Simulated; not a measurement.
# GdTiGe under several functionals and dispersion corrections (calculated)

Starting cell:

```yaml
crystal:
  lattice:
    - [-2.02427, 2.02427, 7.78996]
    - [2.02427, -2.02427, 7.78996]
    - [2.02427, 2.02427, -7.78996]
  atoms:
    - { symbol: Gd, position: [0.32417, 0.32417, 0.00000] }
    - { symbol: Gd, position: [0.67583, 0.67583, 0.00000] }
    - { symbol: Ti, position: [0.50000, 0.00000, 0.50000] }
    - { symbol: Ti, position: [0.00000, 0.50000, 0.50000] }
    - { symbol: Ge, position: [0.11974, 0.11974, 0.00000] }
    - { symbol: Ge, position: [0.88026, 0.88026, 0.00000] }
```

Plane waves and PAW, scalar-relativistic (no spin–orbit coupling), 8×8×8 k-mesh. Spin-polarised, started with parallel moments of up to 8.0 μB. In the setting of the table the starting cell (space group I4/mmm) has 8.299 × 8.299 × 8.299 Å, angles 151.8 / 151.8 / 40.4°. Each functional was followed to zero pressure with shape and atoms relaxed, then fitted over four more volumes within ±4 % of it.

(1) Order the functionals by equilibrium volume, smallest first.
A. revPBE + D4 +U (Gd: 6.0 eV)
B. rPW86-PBE + rVV10 +U (Gd: 6.0 eV)
C. PBE + D3(BJ)-ATM +U (Gd: 6.0 eV)

(2) What are the cells and stiffnesses?

Answers

(1) C (20.86 Å³/atom), A (21.24 Å³/atom), B (21.78 Å³/atom).

(2) 
| functional | V0 (Å³/atom) | cell | B0 (GPa) | B′ from the pressures | gap on the mesh | largest moment in an atom's sphere (μB) | cutoff (eV) |
| --- | --- | --- | --- | --- | --- | --- | --- |
| PBE + D3(BJ)-ATM +U (Gd: 6.0 eV) | 20.86 | 8.256 × 8.256 × 8.256 Å, angles 151.8 / 151.8 / 40.3° | 88 | 3.9 | zero (metallic on this mesh) | 7.29, parallel | 420 |
| revPBE + D4 +U (Gd: 6.0 eV) | 21.24 | 8.294 × 8.294 × 8.294 Å, angles 151.8 / 151.8 / 40.4° | 85 | 4.1 | zero (metallic on this mesh) | 7.30, parallel | 420 |
| rPW86-PBE + rVV10 +U (Gd: 6.0 eV) | 21.78 | 8.366 × 8.366 × 8.366 Å, angles 151.8 / 151.8 / 40.3° | 83 | 4.1 | zero (metallic on this mesh) | 7.30, parallel | 420 |

The volumes span 4.4 %, from PBE + D3(BJ)-ATM +U (Gd: 6.0 eV) to rPW86-PBE + rVV10 +U (Gd: 6.0 eV), and the stiffness falls as the cell grows. Pairwise dispersion terms leave out the screening by a metal's electrons, and so tend to pull metals in too far.

Caveats: filled bands differ between k-points; not tested for a lower state; only parallel moments were run, and the real order may differ; state of the open shells carried from another run.

Points behind the fit for PBE + D3(BJ)-ATM +U (Gd: 6.0 eV):

```tsv
V (Å³/atom)	E − Emin (meV/atom)	P (GPa)
20.027	9.72	3.90
20.444	2.35	1.85
20.861	0.00	0.00
21.278	2.25	-1.69
21.696	8.66	-3.21
```

The three functionals agree on a metal with a large local moment, and differ mainly in how tightly they bind the lattice. From 20.86 to 21.78 Å³/atom the bulk modulus falls from 88 to 83 GPa, as expected when longer contacts weaken the restoring forces. The cell angles hardly change, so the expansion is close to isotropic rather than a softening along one axis.

The largest moment stays at 7.29–7.30 μB across this range, which fits a half-filled Gd 4f shell with a small parallel contribution, probably from polarised 5d states. The compact 4f electrons take little part in bonding, which is carried mainly by Gd 5d, Ti 3d and Ge 4p states. That would explain why the moment ignores the volume, though the common U on Gd also favours a localised shell. Because the exchange-correlation functional and the dispersion term change together, the spread in volume cannot be assigned to either alone.

Timing: 21 of the runs behind this (inputs of 6 atoms) took 13 to 87 s of wall time each (median 74 s), on 8 threads of Arm Neoverse V1. For example: PBE+U single point (2 runs), 13 to 16 s each; PBE+U fixed-volume relaxation, 63 s. Launch command: `dft run input.yaml --threads 8 --pin off --max-ram 12288MiB --backend cpu --events-out ev --progress --plain --runs-dir out`. Each time covers all that its run computed. The hosts were shared with other jobs. The program was a development build.
